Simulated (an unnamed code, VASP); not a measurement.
# Cross-check of As17C (C_As) between VASP and the unnamed code, part 2 of 2

One calculation is typed for both programs; each brings its own data sets. How far apart do they land? The cell is taken from a series of runs on this material, whose earlier steps may have relaxed, scaled, displaced or heated it; both programs get it as it stands.

VASP 6.6.1 and the unnamed code.

So far: Starting point; the unnamed code: relaxation of the atoms, PBE.

## 3. VASP: relaxation of the atoms, PBE

Level of this step: PBE, spin-polarised from a ferromagnetic start; plane waves and PAW (As, C) (VASP).

The same cell, functional, mesh and smearing now go to VASP, with its own data sets.

Lines of VASP's logs that name or quote its potential files are left out.

Contents of INCAR:

```
SYSTEM = As17C
PREC = Accurate
ENCUT = 520
EDIFF = 1E-07
NELM = 200
ISMEAR = -1
SIGMA = 0.01
LREAL = .FALSE.
ALGO = Normal
GGA = PE
NBANDS = 72
ISPIN = 2
MAGMOM = -0 0.03 0 0.03 -0 0 -0 0.03 0.01 0.01 0.03 0 0.01 0 0.03 0.01 0.03 0.33
LORBIT = 11
LWAVE = .FALSE.
LCHARG = .FALSE.
ISIF = 2
NUPDOWN = 1
IBRION = 2
NSW = 80
EDIFFG = -0.01
LASPH = .TRUE.
GGA_COMPAT = .FALSE.
NELMIN = 4
KPAR = 4
```

Contents of POSCAR:

```
As17C
1.0
   10.8164460205      0.0000000000      0.0000000000
   -5.4082230102      9.3673170324      0.0000000000
    0.0000000000      0.0000000000     13.0000000000
As C
17 1
Direct
    0.0000000000      0.0000000000      0.4465128462
    0.1147994920      0.2291866489      0.5508041538
    0.9963795188      0.3315250236      0.4444398462
    0.1151537111      0.5525938732      0.5504674615
    0.9999999995      0.6666666644      0.4465128462
    0.1111111102      0.8888888858      0.5534871538
    0.3333333327      0.0000000000      0.4465128462
    0.4477766702      0.2293456059      0.5508431538
    0.3421731400      0.3509878003      0.4416853846
    0.3421578675      0.6579381245      0.4410308462
    0.4475992546      0.8845647021      0.5506958462
    0.6684307473      0.0034939567      0.4445242308
    0.7777777761      0.2222222215      0.5534871538
    0.6684603824      0.3315628145      0.4444489231
    0.7705599992      0.5526818386      0.5503766923
    0.6492468890      0.6580096498      0.4406864615
    0.7702537913      0.8843809782      0.5505827692
    0.4447501699      0.5558804065      0.4817401538
```

Contents of KPOINTS:

```
Automatic mesh
0
Gamma
2 2 1
0 0 0
```

The projector-augmented-wave data sets are As and C (PBE family, release 64).

Command:

```sh
$ mpirun -np 4 vasp_std
```

Numbers of over 12 decimals in the logs are rounded to 6 here.

The log of the run:

```text
[banner, memory and clock lines left out]
running    4 mpi-ranks, on    1 nodes
 distrk:  each k-point on    1 cores,    4 groups
 distr:  one band on    1 cores,    1 groups

 POSCAR found type information on POSCAR AsC
 POSCAR found :  2 types and      18 ions
|                                                                             |
|               ----> ADVICE to this user running VASP <----                  |
|                                                                             |
|     You have a (more or less) 'large supercell' and for larger cells it     |
|     might be more efficient to use real-space projection operators.         |
|     Therefore, try LREAL= Auto in the INCAR file.                           |
|     Mind: For very accurate calculation, you might also keep the            |
|     reciprocal projection scheme (i.e. LREAL=.FALSE.).                      |
|                                                                             |

 LDA part: xc-table for (Slater+PW92), standard interpolation
 POSCAR, INCAR and KPOINTS ok, starting setup
 FFT: planning ... GRIDC
 FFT: planning ... GRID_SOFT
 FFT: planning ... GRID
 WAVECAR not read
 entering main loop
       N       E                     dE             d eps       ncg     rms          rms(c)
DAV:   1     0.557136747864E+03    0.55714E+03   -0.26708E+04  1152   0.877E+02
DAV:   2     0.379078383092E+01   -0.55335E+03   -0.52609E+03  1704   0.159E+02
DAV:   3    -0.831789775500E+02   -0.86970E+02   -0.85903E+02  1456   0.657E+01
DAV:   4    -0.868614768007E+02   -0.36825E+01   -0.36607E+01  1584   0.156E+01
DAV:   5    -0.869530093541E+02   -0.91533E-01   -0.91394E-01  1688   0.220E+00    0.115E+01
DAV:   6    -0.853467359829E+02    0.16063E+01   -0.58416E+00  1792   0.772E+00    0.612E+00
DAV:   7    -0.852949138196E+02    0.51822E-01   -0.21111E+00  1264   0.386E+00    0.365E+00
DAV:   8    -0.852793150212E+02    0.15599E-01   -0.74413E-01  1528   0.222E+00    0.121E+00
DAV:   9    -0.852450179375E+02    0.34297E-01   -0.14242E-01  1472   0.115E+00    0.531E-01
DAV:  10    -0.852463782209E+02   -0.13603E-02   -0.71749E-02  1520   0.519E-01    0.232E-01
DAV:  11    -0.852454989489E+02    0.87927E-03   -0.50766E-03  1392   0.216E-01    0.100E-01
DAV:  12    -0.852444890902E+02    0.10099E-02   -0.13739E-03  1344   0.972E-02    0.504E-02
DAV:  13    -0.852441812223E+02    0.30787E-03   -0.32473E-04  1296   0.479E-02    0.396E-02
DAV:  14    -0.852444729540E+02   -0.29173E-03   -0.33632E-04  1256   0.419E-02    0.304E-02
[...]
DAV:  18    -0.852467881600E+02   -0.15637E-03   -0.60829E-06  1504   0.693E-03    0.613E-03
DAV:  19    -0.852468531606E+02   -0.65001E-04   -0.44948E-06  1304   0.510E-03    0.216E-03
DAV:  20    -0.852468996389E+02   -0.46478E-04   -0.25378E-06  1312   0.354E-03    0.192E-03
DAV:  21    -0.852469114896E+02   -0.11851E-04   -0.66017E-07  1224   0.174E-03    0.153E-03
DAV:  22    -0.852469147012E+02   -0.32116E-05   -0.19963E-07  1064   0.888E-04    0.905E-04
DAV:  23    -0.852469155524E+02   -0.85119E-06   -0.13041E-07  1120   0.749E-04    0.254E-04
DAV:  24    -0.852469156944E+02   -0.14200E-06   -0.23886E-08   928   0.473E-04    0.996E-05
DAV:  25    -0.852469157454E+02   -0.50936E-07   -0.11395E-08   856   0.324E-04
   1 F= -.85246916E+02 E0= -.85246916E+02  d E =-.852469E+02  mag=     1.0000
[... from here on, the cycles between the ionic steps are left out ...]
   2 F= -.85249950E+02 E0= -.85249950E+02  d E =-.303401E-02  mag=     1.0000
   3 F= -.85249956E+02 E0= -.85249956E+02  d E =-.303990E-02  mag=     1.0000
   4 F= -.85250226E+02 E0= -.85250226E+02  d E =-.270854E-03  mag=     1.0000
   5 F= -.85250334E+02 E0= -.85250334E+02  d E =-.378083E-03  mag=     1.0000
   6 F= -.85250526E+02 E0= -.85250526E+02  d E =-.191782E-03  mag=     1.0000
   7 F= -.85250770E+02 E0= -.85250770E+02  d E =-.436395E-03  mag=     1.0000
   8 F= -.85250895E+02 E0= -.85250895E+02  d E =-.124709E-03  mag=     1.0000
   9 F= -.85250915E+02 E0= -.85250915E+02  d E =-.144506E-03  mag=     1.0000
  10 F= -.85250916E+02 E0= -.85250916E+02  d E =-.145662E-03  mag=     1.0000
 curvature:  -2.59 expect dE=-0.888E-04 dE for cont linesearch -0.875E-10
 trial: gam= 0.19239 g(F)=  0.343E-04 g(S)=  0.000E+00 ort =-0.120E-06 (trialstep = 0.130E+01)
 search vector abs. value=  0.499E-04
 bond charge predicted
       N       E                     dE             d eps       ncg     rms          rms(c)
DAV:   1    -0.852509461213E+02   -0.30398E-04   -0.15624E-03  1152   0.109E-01    0.103E-02
DAV:   2    -0.852509543241E+02   -0.82027E-05   -0.98746E-05  1408   0.237E-02    0.474E-03
DAV:   3    -0.852509541240E+02    0.20008E-06   -0.19194E-06  1488   0.414E-03    0.305E-03
DAV:   4    -0.852509538432E+02    0.28078E-06   -0.38494E-07  1304   0.170E-03    0.131E-03
DAV:   5    -0.852509537736E+02    0.69638E-07   -0.45757E-08   760   0.852E-04
  11 F= -.85250954E+02 E0= -.85250954E+02  d E =-.379902E-04  mag=     1.0000
 trial-energy change:   -0.000038  1 .order   -0.000039   -0.000045   -0.000033
 step:   5.0942(harm=  5.0942)  dis= 0.00363  next Energy=   -85.251003 (dE=-0.872E-04)
 reached required accuracy - stopping structural energy minimisation
```

Parts of OUTCAR (step 3):

```text
ion  position               nearest neighbor table
   1  0.000  0.000  0.447-   6 2.50   2 2.54  17 2.54
   2  0.115  0.229  0.551-   3 2.49   1 2.54   9 2.56
   3  0.996  0.332  0.444-   2 2.49   4 2.49  13 2.49
   4  0.115  0.553  0.550-   3 2.49   5 2.54  10 2.56
   5  1.000  0.667  0.447-   6 2.50   4 2.54  15 2.54
   6  0.111  0.889  0.553-   5 2.50   7 2.50   1 2.50
   7  0.333  0.000  0.447-   6 2.50   8 2.54  11 2.54
   8  0.448  0.229  0.551-  14 2.49   7 2.54   9 2.56
   9  0.342  0.351  0.442-  18 1.99   8 2.56   2 2.56
  10  0.342  0.658  0.441-  18 1.99  11 2.56   4 2.56
  11  0.448  0.885  0.551-  12 2.49   7 2.54  10 2.56
  12  0.668  0.003  0.445-  11 2.49  17 2.49  13 2.49
  13  0.778  0.222  0.553-   3 2.49  12 2.49  14 2.49
  14  0.668  0.332  0.444-   8 2.49  15 2.49  13 2.49
  15  0.771  0.553  0.550-  14 2.49   5 2.54  16 2.56
  16  0.649  0.658  0.441-  18 1.99  17 2.56  15 2.56
  17  0.770  0.884  0.551-  12 2.49   1 2.54  16 2.56
  18  0.445  0.556  0.482-  16 1.99   9 1.99  10 1.99

  LATTYP: Found a hexagonal cell.
 ALAT       =    10.8164460205
 C/A-ratio  =     1.2018735151

 Subroutine GETGRP returns: Found  1 space group operations
 (whereof  1 operations were pure point group operations)

The static configuration has the point symmetry C_1 .

 Found      4 irreducible k-points:

   k-points           NKPTS =      4   k-points in BZ     NKDIM =      4   number of bands    NBANDS=     72

   dimension x,y,z NGX =    80 NGY =   80 NGZ =   98
   dimension x,y,z NGXF=   160 NGYF=  160 NGZF=  196

   ENCUT  =  520.0 eV  38.22 Ry    6.18 a.u.  20.11 20.11 24.17*2*pi/ulx,y,z

   NELECT =      89.0000    total number of electrons

 k-points in reciprocal lattice and weights: Automatic mesh
   0.00000000  0.00000000  0.00000000       0.250
   0.50000000  0.00000000  0.00000000       0.250
   0.00000000  0.50000000  0.00000000       0.250
   0.50000000  0.50000000  0.00000000       0.250

 average (electrostatic) potential at core
       1 -56.8231       2 -56.8302       3 -56.7790       4 -56.8296       5 -56.8233
       6 -56.7613       7 -56.8231       8 -56.8303       9 -56.9153      10 -56.9147
      11 -56.8296      12 -56.7782      13 -56.7509      14 -56.7788      15 -56.8293
      16 -56.9143      17 -56.8292      18 -57.2715

 E-fermi :  -2.4345

 spin component 1
 k-point     1 :       0.0000    0.0000    0.0000
  band No.  band energies     occupation
    ...
     41      -3.1218      1.00000
     42      -3.1199      1.00000
     43      -2.7188      1.00000
     44      -2.7185      1.00000
     45      -2.4325      1.00000
     46      -1.1248      0.00000
     47      -1.0717      0.00000
     48      -1.0712      0.00000
     49      -0.8366      0.00000
     50      -0.8355      0.00000
    ...

 k-point     2 :       0.5000    0.0000    0.0000
  band No.  band energies     occupation
    ...
     41      -3.1718      1.00000
     42      -2.9923      1.00000
     43      -2.8880      1.00000
     44      -2.8776      1.00000
     45      -2.0212      1.00000
     46      -0.7361      0.00000
     47      -0.4575      0.00000
     48      -0.2662      0.00000
     49      -0.0697      0.00000
     50       0.0443      0.00000
    ...

 k-point     3 :       0.0000    0.5000    0.0000
  band No.  band energies     occupation
    ...
     41      -3.1715      1.00000
     42      -2.9917      1.00000
     43      -2.8884      1.00000
     44      -2.8773      1.00000
     45      -2.0205      1.00000
     46      -0.7362      0.00000
     47      -0.4567      0.00000
     48      -0.2677      0.00000
     49      -0.0689      0.00000
     50       0.0432      0.00000
    ...

 k-point     4 :       0.5000    0.5000    0.0000
  band No.  band energies     occupation
    ...
     41      -3.1716      1.00000
     42      -2.9921      1.00000
     43      -2.8882      1.00000
     44      -2.8773      1.00000
     45      -2.0210      1.00000
     46      -0.7360      0.00000
     47      -0.4573      0.00000
     48      -0.2667      0.00000
     49      -0.0694      0.00000
     50       0.0440      0.00000
    ...

 spin component 2
 k-point     1 :       0.0000    0.0000    0.0000
  band No.  band energies     occupation
    ...
     40      -3.1470      1.00000
     41      -3.0650      1.00000
     42      -3.0631      1.00000
     43      -2.6871      1.00000
     44      -2.6867      1.00000
     45      -1.9288      0.00000
     46      -1.0340      0.00000
     47      -1.0333      0.00000
     48      -1.0183      0.00000
     49      -0.8233      0.00000
    ...

 k-point     2 :       0.5000    0.0000    0.0000
  band No.  band energies     occupation
    ...
     40      -3.4270      1.00000
     41      -3.1491      1.00000
     42      -2.9676      1.00000
     43      -2.8562      1.00000
     44      -2.8300      1.00000
     45      -1.4080      0.00000
     46      -0.6490      0.00000
     47      -0.4302      0.00000
     48      -0.2283      0.00000
     49      -0.0468      0.00000
    ...

  Total       -4.5857418     -4.5948591     -0.0167924      0.0013590     -0.0055318     -0.0022283
  in kB       -5.5779809     -5.5890709     -0.0204259      0.0016530     -0.0067287     -0.0027105
  external PRESSURE =      -3.7291592 kB  Pullay stress =       0.0000000 kB

  energy-cutoff  :      520.00
  volume of cell :     1317.17
      direct lattice vectors                 reciprocal lattice vectors
    10.816446021  0.000000000  0.000000000     0.092451809  0.053377077  0.000000000
    -5.408223010  9.367317032  0.000000000     0.000000000  0.106754153  0.000000000
     0.000000000  0.000000000 13.000000000     0.000000000  0.000000000  0.076923077

 POSITION                                       TOTAL-FORCE (eV/Angst)
 -----------------------------------------------------------------------------------
     -5.39680      9.36230      5.80542        -0.003340     -0.001858      0.003863
      0.00573      2.14546      7.15891         0.000172      0.004041     -0.001985
      8.98452      3.10480      5.77391        -0.003291     -0.000922     -0.000309
     -1.74448      5.17795      7.15582         0.003349     -0.002183     -0.000251
     -3.60492      6.25811      5.80323        -0.001388     -0.002336      0.004903
     -3.60553      8.32616      7.21392        -0.000217     -0.000528      0.006883
     -1.81356      9.36201      5.80620         0.002507     -0.000737      0.003717
      3.59997      2.14534      7.15931        -0.001065      0.005598     -0.002406
      1.80279      3.28192      5.73130        -0.000398      0.002641     -0.003962
      0.13983      6.16428      5.72905        -0.001783      0.000053     -0.003872
      0.05203      8.28930      7.15743         0.005489     -0.004833     -0.000896
      7.21065      0.03456      5.77418         0.000424      0.003429     -0.001102
      7.21100      2.08204      7.20909         0.000128     -0.000320      0.000312
      5.43737      3.10445      5.77382         0.003682     -0.000648     -0.000393
      5.35004      5.17818      7.15480        -0.004657     -0.002339      0.000519
      3.46471      6.16371      5.72817         0.004110      0.001814     -0.004356
      3.55371      8.28904      7.15604        -0.005370     -0.004381      0.000253
      1.80226      5.20291      6.26431         0.001648      0.003507     -0.000919
 -----------------------------------------------------------------------------------
    total drift:                               -0.000009     -0.000085     -0.000152

  FREE ENERGIE OF THE ION-ELECTRON SYSTEM (eV)
  ---------------------------------------------------
  free  energy   TOTEN  =       -85.2509537736 eV

  energy  without entropy=      -85.2509537736  energy(sigma->0) =      -85.25095377

 reached required accuracy - stopping structural energy minimisation

 total charge
# of ion       s       p       d       tot
------------------------------------------
    1        1.294   1.361   0.038   2.693
    2        1.297   1.358   0.038   2.692
    3        1.293   1.378   0.043   2.714
    4        1.297   1.358   0.038   2.692
    5        1.294   1.361   0.038   2.693
    6        1.293   1.376   0.041   2.710
    7        1.294   1.361   0.038   2.693
    8        1.297   1.358   0.038   2.692
    9        1.280   1.372   0.055   2.707
   10        1.280   1.372   0.055   2.707
   11        1.297   1.358   0.038   2.692
   12        1.293   1.378   0.043   2.714
   13        1.295   1.376   0.042   2.713
   14        1.293   1.378   0.043   2.714
   15        1.297   1.358   0.038   2.692
   16        1.280   1.372   0.055   2.707
   17        1.297   1.358   0.038   2.692
   18        0.867   1.412   0.000   2.279
--------------------------------------------------
tot         22.834  24.644   0.718  48.195

 magnetization (x)
# of ion       s       p       d       tot
------------------------------------------
    1       -0.000  -0.004   0.000  -0.004
    2        0.000   0.028   0.000   0.028
    3       -0.000   0.003   0.000   0.003
    4        0.000   0.028   0.000   0.028
    5       -0.000  -0.004   0.000  -0.004
    6       -0.000   0.002  -0.000   0.002
    7       -0.000  -0.004   0.000  -0.004
    8        0.000   0.028   0.000   0.029
    9        0.007  -0.003   0.005   0.009
   10        0.007  -0.003   0.005   0.009
   11        0.000   0.028   0.000   0.029
   12       -0.000   0.003   0.000   0.003
   13        0.003   0.006   0.000   0.009
   14       -0.000   0.003   0.000   0.003
   15        0.000   0.028   0.000   0.028
   16        0.007  -0.003   0.005   0.009
   17        0.000   0.028   0.000   0.029
   18        0.020   0.261   0.000   0.281
--------------------------------------------------
tot          0.045   0.427   0.017   0.489

[... 2 further parts left out ...]
```

## 4. Side by side

Known differences besides the potentials themselves: VASP starts from the moments at which the unnamed code ended; the data sets hold 259 valence electrons in the unnamed code (on its default PAW (the set named soft_2) files) and 89 in VASP; the cutoff is 420 eV in the unnamed code and 520 eV in VASP; site moments are counted in spheres of each program's own size. Total energies have different zeros and are not compared.

The two programs side by side:

```csv
quantity,unnamed code,VASP,difference
volume (Å³),1317.17,1317.17,+0.00 %
"edge a after relaxation, in the typed setting (Å)",10.816,10.816,+0.00 %
"edge c after relaxation, in the typed setting (Å)",13.000,13.000,+0.00 %
"total moment, fixed by the input (μB)",1.00,1.00,0.00
moment on C18 (μB),0.33,0.28,+0.05
```

Found at a tolerance of 0.01 Å, the end structures differ in symmetry: Cm in the unnamed code, P3m1 in VASP; the atoms lie within 0.05 Å of each other, which can come from where the walks stopped or from unlike electronic states.

## 5. Outcome

```json
{"difference in moment on C18 (relaxation of the atoms, PBE)": "0.048 μB"}
```

The difference in moment on C18 is 0.048 μB (relaxation of the atoms, PBE). The data sets hold unlike numbers of valence electrons (259 in the unnamed code and 89 in VASP), so part of the differences may come from the potentials. 2 further pairs of this series are not shown here. How closely two codes agree says nothing of how well the functional describes the real material.

[Lines on the potential files, build, host, timing and source positions are cut from VASP's logs without a mark.]

[Logs are printed without paths, hosts, clocks, repeated set-up lines and the standing remarks that a program may print on its own settings, such as how far it seeks lower states.]

[Hosts, paths, dates, database ids (printed as entryN), source tags and the programs' standing remarks are cut or masked in the printed files.]

[VASP runs that did not converge can be left out without a line of their own.]
